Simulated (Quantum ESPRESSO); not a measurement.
# Ca (Fm-3m) in Quantum ESPRESSO: settings compared, part 2 of 2

Quantum ESPRESSO 7.5. Earlier steps stand in the parts before.

## Step 3: Band structure, PBE

Contents of pw.in:

```
&CONTROL
  calculation = 'scf'
  prefix = 'pwscf'
  outdir = './tmp'
  pseudo_dir = './pseudo'
  tprnfor = .true.
  tstress = .true.
  disk_io = 'low'
/
&SYSTEM
  ibrav = 0
  nat = 1
  ntyp = 1
  ecutwfc = 68
  nbnd = 10
  occupations = 'smearing'
  smearing = 'fd'
  degauss = 0.00367493
/
&ELECTRONS
  conv_thr = 2d-10
  electron_maxstep = 120
  mixing_beta = 0.5
/
ATOMIC_SPECIES
Ca    40.0780 Ca.upf
CELL_PARAMETERS angstrom
   0.0000000000    2.7942000000    2.7942000000
   2.7942000000    0.0000000000    2.7942000000
   2.7942000000    2.7942000000    0.0000000000
ATOMIC_POSITIONS crystal
Ca     0.0000000000    0.0000000000    0.0000000000
K_POINTS automatic
8 8 8 0 0 0
```

Contents of bands.in:

```
&CONTROL
  calculation = 'bands'
  prefix = 'pwscf'
  outdir = './tmp'
  pseudo_dir = './pseudo'
  disk_io = 'low'
  verbosity = 'high'
/
&SYSTEM
  ibrav = 0
  nat = 1
  ntyp = 1
  ecutwfc = 68
  nbnd = 10
  occupations = 'smearing'
  smearing = 'fd'
  degauss = 0.00367493
/
&ELECTRONS
  conv_thr = 1d-08
  electron_maxstep = 120
  mixing_beta = 0.5
  diago_full_acc = .true.
/
ATOMIC_SPECIES
Ca    40.0780 Ca.upf
CELL_PARAMETERS angstrom
   0.0000000000    2.7942000000    2.7942000000
   2.7942000000    0.0000000000    2.7942000000
   2.7942000000    2.7942000000    0.0000000000
ATOMIC_POSITIONS crystal
Ca     0.0000000000    0.0000000000    0.0000000000
K_POINTS crystal
60
 0.0000000000  0.0000000000  0.0000000000 1
 0.0625000000  0.0000000000  0.0625000000 1
 0.1250000000  0.0000000000  0.1250000000 1
 0.1875000000  0.0000000000  0.1875000000 1
 0.2500000000  0.0000000000  0.2500000000 1
 0.3125000000  0.0000000000  0.3125000000 1
 0.3750000000  0.0000000000  0.3750000000 1
 0.4375000000  0.0000000000  0.4375000000 1
 0.5000000000  0.0000000000  0.5000000000 1
 0.5000000000  0.0625000000  0.5625000000 1
 0.5000000000  0.1250000000  0.6250000000 1
 0.5000000000  0.1875000000  0.6875000000 1
 0.5000000000  0.2500000000  0.7500000000 1
 0.4375000000  0.3125000000  0.7500000000 1
 0.3750000000  0.3750000000  0.7500000000 1
 0.3375000000  0.3375000000  0.6750000000 1
 0.3000000000  0.3000000000  0.6000000000 1
 0.2625000000  0.2625000000  0.5250000000 1
 0.2250000000  0.2250000000  0.4500000000 1
 0.1875000000  0.1875000000  0.3750000000 1
 0.1500000000  0.1500000000  0.3000000000 1
 0.1125000000  0.1125000000  0.2250000000 1
 0.0750000000  0.0750000000  0.1500000000 1
 0.0375000000  0.0375000000  0.0750000000 1
 0.0000000000  0.0000000000  0.0000000000 1
 0.0625000000  0.0625000000  0.0625000000 1
 0.1250000000  0.1250000000  0.1250000000 1
 0.1875000000  0.1875000000  0.1875000000 1
 0.2500000000  0.2500000000  0.2500000000 1
 0.3125000000  0.3125000000  0.3125000000 1
 0.3750000000  0.3750000000  0.3750000000 1
 0.4375000000  0.4375000000  0.4375000000 1
 0.5000000000  0.5000000000  0.5000000000 1
 0.5250000000  0.4500000000  0.5250000000 1
 0.5500000000  0.4000000000  0.5500000000 1
 0.5750000000  0.3500000000  0.5750000000 1
 0.6000000000  0.3000000000  0.6000000000 1
 0.6250000000  0.2500000000  0.6250000000 1
 0.5833333333  0.2500000000  0.6666666667 1
 0.5416666667  0.2500000000  0.7083333333 1
 0.5000000000  0.2500000000  0.7500000000 1
 0.5000000000  0.2857142857  0.7142857143 1
 0.5000000000  0.3214285714  0.6785714286 1
 0.5000000000  0.3571428571  0.6428571429 1
 0.5000000000  0.3928571429  0.6071428571 1
 0.5000000000  0.4285714286  0.5714285714 1
 0.5000000000  0.4642857143  0.5357142857 1
 0.5000000000  0.5000000000  0.5000000000 1
 0.4821428571  0.4821428571  0.5357142857 1
 0.4642857143  0.4642857143  0.5714285714 1
 0.4464285714  0.4464285714  0.6071428571 1
 0.4285714286  0.4285714286  0.6428571429 1
 0.4107142857  0.4107142857  0.6785714286 1
 0.3928571429  0.3928571429  0.7142857143 1
 0.3750000000  0.3750000000  0.7500000000 1
 0.6250000000  0.2500000000  0.6250000000 1
 0.5937500000  0.1875000000  0.5937500000 1
 0.5625000000  0.1250000000  0.5625000000 1
 0.5312500000  0.0625000000  0.5312500000 1
 0.5000000000  0.0000000000  0.5000000000 1
```

Potentials or basis: PseudoDojo 0.4.1 SR PBE standard.

On the command line:

```sh
$ OMP_NUM_THREADS=1 pw.x -in pw.in > pw.out
$ OMP_NUM_THREADS=1 pw.x -in bands.in > bands.out
```

pw.out:

```text
This program is part of the open-source Quantum ESPRESSO suite
     for quantum simulation of materials; please cite
[... 9 lines left out ...]
     --------------------
     sticks:   dense  smooth     PW     G-vecs:    dense   smooth      PW
     Sum        1039    1039    313                22227    22227    3695

     Using Slab Decomposition

     bravais-lattice index     =            0
     lattice parameter (alat)  =       7.4674  a.u.
     unit-cell volume          =     294.4415 (a.u.)^3
     number of atoms/cell      =            1
     number of atomic types    =            1
     number of electrons       =        10.00
     number of Kohn-Sham states=           10
     kinetic-energy cutoff     =      68.0000  Ry
     charge density cutoff     =     272.0000  Ry
     scf convergence threshold =      2.0E-10
     mixing beta               =       0.5000
     number of iterations used =            8  plain     mixing
     Exchange-correlation= PBE
                           (   1   4   3   4   0   0   0)

[... 239 lines left out ...]
          k = 0.3536 0.1768 0.0000 (  2791 PWs)   bands (ev):
[... 26 lines left out ...]
   -37.3230 -18.3383 -18.3225 -18.2834   4.3947   5.5381   5.5940   7.5370
     8.4785   9.0654

          k =-0.7071 0.1768-0.0000 (  2802 PWs)   bands (ev):

   -37.3219 -18.3555 -18.3062 -18.2964   4.6260   5.3892   5.6013   8.0396
     8.9249   9.2009

          k =-0.7071 0.3536 0.0000 (  2780 PWs)   bands (ev):

   -37.3219 -18.3308 -18.3308 -18.2969   5.0001   5.4609   5.4609   7.2620
     8.9260   9.8296

     the Fermi energy is     4.7391 ev

!    total energy              =     -77.42476142 Ry
     estimated scf accuracy    <          1.1E-11 Ry
     smearing contrib. (-TS)   =      -0.00088680 Ry
     internal energy E=F+TS    =     -77.42387462 Ry

     The total energy is F=E-TS. E is the sum of the following terms:
     one-electron contribution =     -39.57363896 Ry
     hartree contribution      =      20.13388630 Ry
     xc contribution           =     -14.56911007 Ry
     ewald contribution        =     -43.41501190 Ry

     convergence has been achieved in   7 iterations

     Forces acting on atoms (cartesian axes, Ry/au):

     atom    1 type  1   force =     0.00000000    0.00000000    0.00000000

     Total force =     0.000000     Total SCF correction =     0.000000

     Computing stress (Cartesian axis) and pressure

          total   stress  (Ry/bohr**3)                   (kbar)     P=       -5.80
  -0.00003941  -0.00000000  -0.00000000           -5.80       -0.00       -0.00
  -0.00000000  -0.00003941  -0.00000000           -0.00       -5.80       -0.00
  -0.00000000  -0.00000000  -0.00003941           -0.00       -0.00       -5.80

=------------------------------------------------------------------------------=
   JOB DONE.
=------------------------------------------------------------------------------=
```

Run time: 41 s. Hardware: 1 thread of Arm Neoverse V1, shared host; peak memory 0.09 GiB.

Results:

- Free energy: -1053.4175 eV
- Pressure: -0.6 GPa
- Band gap on the k mesh: none (metal or under the smearing width)

Levels at the corners of the path, in eV from the Fermi level:
```
point  band 2  band 3  band 4  band 5  band 6  band 7  band 8  band 9
    Γ  -22.99  -22.99  -22.99   -3.92    2.33    2.33    2.33    3.36
    X  -23.10  -23.04  -23.04   -0.38    0.64    0.95    4.00    4.18
    W  -23.07  -23.07  -23.04    0.26    0.72    0.72    2.52    4.19
    K  -23.08  -23.06  -23.03    0.09    0.45    0.83    3.22    3.92
    Γ  -22.99  -22.99  -22.99   -3.92    2.33    2.33    2.33    3.36
    L  -23.11  -23.01  -23.01   -0.93   -0.14    2.22    2.22    4.01
    U  -23.08  -23.06  -23.03    0.09    0.45    0.83    3.22    3.92
    W  -23.07  -23.07  -23.04    0.26    0.72    0.72    2.52    4.19
    L  -23.11  -23.01  -23.01   -0.93   -0.14    2.22    2.22    4.01
    K  -23.08  -23.06  -23.03    0.09    0.45    0.83    3.22    3.92
    U  -23.08  -23.06  -23.03    0.09    0.45    0.83    3.22    3.92
    X  -23.10  -23.04  -23.04   -0.38    0.64    0.95    4.00    4.18
```

Caveat: some levels on the path didn't converge.

## Step 4: Band structure, LDA

Edit pw.in of step 3 so:

```diff
@@ -13,3 +13,3 @@
   ntyp = 1
-  ecutwfc = 68
+  ecutwfc = 72
   nbnd = 10
@@ -30,3 +30,3 @@
    2.7942000000    2.7942000000    0.0000000000
-ATOMIC_POSITIONS crystal
+ATOMIC_POSITIONS angstrom
 Ca     0.0000000000    0.0000000000    0.0000000000
```

Edit bands.in of step 3 so:

```diff
@@ -12,3 +12,3 @@
   ntyp = 1
-  ecutwfc = 68
+  ecutwfc = 72
   nbnd = 10
@@ -30,3 +30,3 @@
    2.7942000000    2.7942000000    0.0000000000
-ATOMIC_POSITIONS crystal
+ATOMIC_POSITIONS angstrom
 Ca     0.0000000000    0.0000000000    0.0000000000
```

Potentials or basis: PseudoDojo 0.4.1 SR LDA standard.

On the command line:

```sh
$ OMP_NUM_THREADS=1 pw.x -in pw.in > pw.out
$ OMP_NUM_THREADS=1 pw.x -in bands.in > bands.out
```

Wall time 60 s (1 thread of Arm Neoverse V1, shared host); peak memory 0.09 GiB.

It converged, with:

| Property | Result |
| --- | --- |
| Free energy | -1052.3349 eV |
| Pressure | -2.1 GPa |
| Band gap on the k mesh | none (metal or under the smearing width) |

Levels at the corners of the path, in eV from the Fermi level:
| point | band 3 | band 4 | band 5 | band 6 | band 7 | band 8 |
| --- | --- | --- | --- | --- | --- | --- |
| Γ | -22.86 | -22.86 | -3.93 | 2.20 | 2.20 | 2.20 |
| X | -22.91 | -22.91 | -0.42 | 0.55 | 0.97 | 3.87 |
| W | -22.95 | -22.91 | 0.23 | 0.68 | 0.68 | 2.40 |
| K | -22.94 | -22.90 | 0.07 | 0.38 | 0.82 | 3.10 |
| Γ | -22.86 | -22.86 | -3.93 | 2.20 | 2.20 | 2.20 |
| L | -22.88 | -22.88 | -0.99 | -0.09 | 2.10 | 2.10 |
| U | -22.94 | -22.90 | 0.07 | 0.38 | 0.82 | 3.10 |
| W | -22.95 | -22.91 | 0.23 | 0.68 | 0.68 | 2.40 |
| L | -22.88 | -22.88 | -0.99 | -0.09 | 2.10 | 2.10 |
| K | -22.94 | -22.90 | 0.07 | 0.38 | 0.82 | 3.10 |
| U | -22.94 | -22.90 | 0.07 | 0.38 | 0.82 | 3.10 |
| X | -22.91 | -22.91 | -0.42 | 0.55 | 0.97 | 3.87 |

Caveat: some levels on the path didn't converge.

## Step 5: Band structure, PBEsol

Contents of pw.in:

```
&CONTROL
  calculation = 'scf'
  prefix = 'pwscf'
  outdir = './tmp'
  pseudo_dir = './pseudo'
  tprnfor = .true.
  tstress = .true.
  disk_io = 'low'
/
&SYSTEM
  ibrav = 0
  A = 3.95159554
  nat = 1
  ntyp = 1
  ecutwfc = 68
  nbnd = 10
  occupations = 'smearing'
  smearing = 'fd'
  degauss = 0.00367493
/
&ELECTRONS
  conv_thr = 2d-10
  electron_maxstep = 120
  mixing_beta = 0.5
/
ATOMIC_SPECIES
Ca    40.0780 Ca.upf
CELL_PARAMETERS alat
   0.0000000000    0.7071067805    0.7071067805
   0.7071067805    0.0000000000    0.7071067805
   0.7071067805    0.7071067805    0.0000000000
ATOMIC_POSITIONS alat
Ca     0.0000000000    0.0000000000    0.0000000000
K_POINTS automatic
8 8 8 0 0 0
```

Edit bands.in of step 4 so:

```diff
@@ -10,5 +10,6 @@
   ibrav = 0
+  A = 3.95159554
   nat = 1
   ntyp = 1
-  ecutwfc = 72
+  ecutwfc = 68
   nbnd = 10
@@ -26,7 +27,7 @@
 Ca    40.0780 Ca.upf
-CELL_PARAMETERS angstrom
-   0.0000000000    2.7942000000    2.7942000000
-   2.7942000000    0.0000000000    2.7942000000
-   2.7942000000    2.7942000000    0.0000000000
-ATOMIC_POSITIONS angstrom
+CELL_PARAMETERS alat
+   0.0000000000    0.7071067805    0.7071067805
+   0.7071067805    0.0000000000    0.7071067805
+   0.7071067805    0.7071067805    0.0000000000
+ATOMIC_POSITIONS alat
 Ca     0.0000000000    0.0000000000    0.0000000000
```

Potentials or basis: PseudoDojo 0.4.1 SR PBEsol standard.

On the command line:

```sh
$ OMP_NUM_THREADS=1 pw.x -in pw.in > pw.out
$ OMP_NUM_THREADS=1 pw.x -in bands.in > bands.out
```

It took 41 s on 1 thread of Arm Neoverse V1, shared host; peak memory 0.09 GiB.

It converged, with:

| Item | Value |
| --- | --- |
| Free energy | -1051.5138 eV |
| Pressure | -1.2 GPa |
| Band gap on the k mesh | none (metal or under the smearing width) |

Levels at the corners of the path, in eV from the Fermi level:
```csv
point,band 1,band 2,band 3,band 4,band 5,band 6,band 7,band 8,band 9,band 10
Γ,-41.90,-22.89,-22.89,-22.89,-3.93,2.32,2.32,2.32,3.36,3.36
X,-41.88,-23.01,-22.94,-22.94,-0.38,0.63,0.94,4.01,4.19,4.19
W,-41.88,-22.97,-22.97,-22.94,0.26,0.72,0.72,2.51,4.19,5.08
K,-41.88,-22.99,-22.96,-22.93,0.09,0.44,0.83,3.22,3.93,4.19
Γ,-41.90,-22.89,-22.89,-22.89,-3.93,2.32,2.32,2.32,3.36,3.36
L,-41.89,-23.01,-22.91,-22.91,-0.94,-0.14,2.22,2.22,4.02,4.02
U,-41.88,-22.99,-22.96,-22.93,0.09,0.44,0.83,3.22,3.93,4.19
W,-41.88,-22.97,-22.97,-22.94,0.26,0.72,0.72,2.51,4.19,5.08
L,-41.89,-23.01,-22.91,-22.91,-0.94,-0.14,2.22,2.22,4.02,4.02
K,-41.88,-22.99,-22.96,-22.93,0.09,0.44,0.83,3.22,3.93,4.19
U,-41.88,-22.99,-22.96,-22.93,0.09,0.44,0.83,3.22,3.93,4.19
X,-41.88,-23.01,-22.94,-22.94,-0.38,0.63,0.94,4.01,4.19,4.19
```

## Step 6: Overview

| level | potentials or basis | cutoff (eV) | SCF threshold | form of the LDA correlation | gap on the mesh (eV) | pressure (GPa) |
| --- | --- | --- | --- | --- | --- | --- |
| r2SCAN | SG15 PBE 1.2 | 925 | 1e-08 Ry | - | none | - |
| PBE | PseudoDojo 0.4.1 SR PBE standard | 925 | 2e-10 Ry | - | none | -0.6 |
| LDA | PseudoDojo 0.4.1 SR LDA standard | 980 | 2e-10 Ry | PW92 | none | -2.1 |
| PBEsol | PseudoDojo 0.4.1 SR PBEsol standard | 925 | 2e-10 Ry | - | none | -1.2 |

Alike in all rows: task band structure; no spin polarisation; cell as given; k mesh 8 × 8 × 8; smearing fermi-dirac 0.05 eV.

Caveats: some levels on the path didn't converge (some runs); the potentials were made for another functional, which shifts forces and pressure (some runs); with symmetry on, this program's meta-GGA energies come out too high by up to tenths of an eV an atom and by a volume-dependent amount, so energies, forces, stress and fitted or relaxed cells aren't listed (some runs).

Absolute energies hang on the potentials; compare differences alone.
